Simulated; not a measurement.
# NMR crystallography of BaTiO3 with Cr replacing Ti: given against relaxed positions

Start: a supercell of BaTiO3 (cubic perovskite type, Pm-3m) built from a measured structure from the Crystallography Open Database (COD), with all atoms left at the host's positions.

```yaml
crystal:
  lattice:
    - [8.01200, 0.00000, 0.00000]
    - [0.00000, 8.01200, 0.00000]
    - [0.00000, 0.00000, 8.01200]
  atoms:
    - { symbol: Ba, position: [0.25000, 0.25000, 0.25000] }
    - { symbol: Ba, position: [0.25000, 0.25000, 0.75000] }
    - { symbol: Ba, position: [0.25000, 0.75000, 0.25000] }
    - { symbol: Ba, position: [0.25000, 0.75000, 0.75000] }
    - { symbol: Ba, position: [0.75000, 0.25000, 0.25000] }
    - { symbol: Ba, position: [0.75000, 0.25000, 0.75000] }
    - { symbol: Ba, position: [0.75000, 0.75000, 0.25000] }
    - { symbol: Ba, position: [0.75000, 0.75000, 0.75000] }
    - { symbol: Cr, position: [0.00000, 0.00000, 0.00000] }
    - { symbol: Ti, position: [0.00000, 0.00000, 0.50000] }
    - { symbol: Ti, position: [0.00000, 0.50000, 0.00000] }
    - { symbol: Ti, position: [0.00000, 0.50000, 0.50000] }
    - { symbol: Ti, position: [0.50000, 0.00000, 0.00000] }
    - { symbol: Ti, position: [0.50000, 0.00000, 0.50000] }
    - { symbol: Ti, position: [0.50000, 0.50000, 0.00000] }
    - { symbol: Ti, position: [0.50000, 0.50000, 0.50000] }
    - { symbol: O, position: [0.25000, 0.00000, 0.00000] }
    - { symbol: O, position: [0.25000, 0.00000, 0.50000] }
    - { symbol: O, position: [0.25000, 0.50000, 0.00000] }
    - { symbol: O, position: [0.25000, 0.50000, 0.50000] }
    - { symbol: O, position: [0.75000, 0.00000, 0.00000] }
    - { symbol: O, position: [0.75000, 0.00000, 0.50000] }
    - { symbol: O, position: [0.75000, 0.50000, 0.00000] }
    - { symbol: O, position: [0.75000, 0.50000, 0.50000] }
    - { symbol: O, position: [0.00000, 0.25000, 0.00000] }
    - { symbol: O, position: [0.00000, 0.25000, 0.50000] }
    - { symbol: O, position: [0.00000, 0.75000, 0.00000] }
    - { symbol: O, position: [0.00000, 0.75000, 0.50000] }
    - { symbol: O, position: [0.50000, 0.25000, 0.00000] }
    - { symbol: O, position: [0.50000, 0.25000, 0.50000] }
    - { symbol: O, position: [0.50000, 0.75000, 0.00000] }
    - { symbol: O, position: [0.50000, 0.75000, 0.50000] }
    - { symbol: O, position: [0.00000, 0.00000, 0.25000] }
    - { symbol: O, position: [0.00000, 0.00000, 0.75000] }
    - { symbol: O, position: [0.00000, 0.50000, 0.25000] }
    - { symbol: O, position: [0.00000, 0.50000, 0.75000] }
    - { symbol: O, position: [0.50000, 0.00000, 0.25000] }
    - { symbol: O, position: [0.50000, 0.00000, 0.75000] }
    - { symbol: O, position: [0.50000, 0.50000, 0.25000] }
    - { symbol: O, position: [0.50000, 0.50000, 0.75000] }
```

Atoms are numbered from 1 in the order listed; like atoms form one site, named after its first atom.

Method: Kohn–Sham DFT, PBE, plane waves and PAW, scalar-relativistic, collinear spin, 420 eV cutoff, Γ-centred 3×3×3 k-points, Fermi–Dirac smearing 0.01 eV, cell charge -1. Start moments as typed (μB): 3 on each Cr, none on the rest.

The largest force at the start is 0.62 eV/Å. Relaxing the ions at fixed cell moves them by 0.030 Å at most (atom 1, Ba) and 0.018 Å rms.

```csv
site,atom,moved (Å),first shell before,first shell after,V_zz before (10²¹ V/m²),η before
Ba,1,0.030,12 O at 2.83 Å,12 O at 2.81–2.86 Å,-0.65,0.00
Cr,9,0.000,6 O at 2.00 Å,6 O at 2.03 Å,0.00,–
Ti10,10,0.000,6 O at 2.00 Å,6 O at 1.98–2.01 Å,-0.62,0.00
Ti12,12,0.000,6 O at 2.00 Å,6 O at 1.99–2.01 Å,0.62,0.00
O17,17,0.027,"1 Cr at 2.00 Å, 1 Ti at 2.00 Å, angle 180°","1 Ti at 1.98 Å, 1 Cr at 2.03 Å, angle 180°",4.60,0.00
O18,18,0.010,"2 Ti at 2.00 Å, angle 180°","2 Ti at 1.99–2.01 Å, angle 180°",2.52,0.32
O20,20,0.002,"2 Ti at 2.00 Å, angle 180°","2 Ti at 2.00–2.01 Å, angle 180°",2.65,0.00
```

(1) How do the gradients change?

Results:

(1) 

| site | atom | V_zz after | η after | change of V_zz |
| --- | --- | --- | --- | --- |
| Ba | 1 | -0.29 | 0.00 | +0.36 |
| Cr | 9 | 0.00 | – | 0.00 |
| Ti10 | 10 | -1.79 | 0.00 | -1.17 |
| Ti12 | 12 | 0.79 | 0.00 | +0.17 |
| O17 | 17 | 4.69 | 0.00 | +0.09 |
| O18 | 18 | 2.55 | 0.29 | +0.03 |
| O20 | 20 | 2.57 | 0.00 | -0.08 |

The largest change of V_zz is on Ti10, from -0.62 to -1.79. In per cent, |V_zz| changes by -55 on Ba, +27 to +190 on Ti, -3 to +2 on O (all sites that start above 0.5). Other sites without a gradient aren't listed.

The defect repeats with the cell of 40 atoms, so it feels its images: sites between two images don't show the values beside a lone defect, and zeros or small values of η there can come from the images' arrangement. O carries a gradient in the pure host already, so the values there aren't the defect's effect alone. This high-symmetry form of BaTiO3 is unstable when cold, to polar off-centring of Ti. The symmetry of the cell holds that distortion back, wholly or in part, and it would change the field gradients, the more the larger the distortion. A uniform background compensates the cell's charge. Without spin–orbit coupling (the program notes it for Ba) the gradients can shift by some per cent, and by up to a factor of two, as the program warns.
Before: With a gap of 0.3 eV on this mesh, small gradients can still move by 0.1 × 10²¹ V/m² or more as the k-mesh gets denser. The neighbours have not yet relaxed around the defect (largest force 0.62 eV/Å), so a real crystal will differ.
After: The relaxation keeps the site symmetry m-3m of the start, so the impurity can't leave its site; a start off the site could end lower. With a gap of 0.8 eV on this mesh, small gradients can still move by 0.1 × 10²¹ V/m² or more as the k-mesh gets denser.

Time and hardware: of two timed runs behind this (inputs of 40 atoms), the shorter took 53 s of wall time and the longer 3.2 min, on 4 threads of Arm Neoverse V1. Launch command: `dft run input.yaml --threads 4 --pin off --max-ram 8192MiB --backend cpu --events-out ev --progress --plain --runs-dir out`. The machines were shared, and the program was a development build.
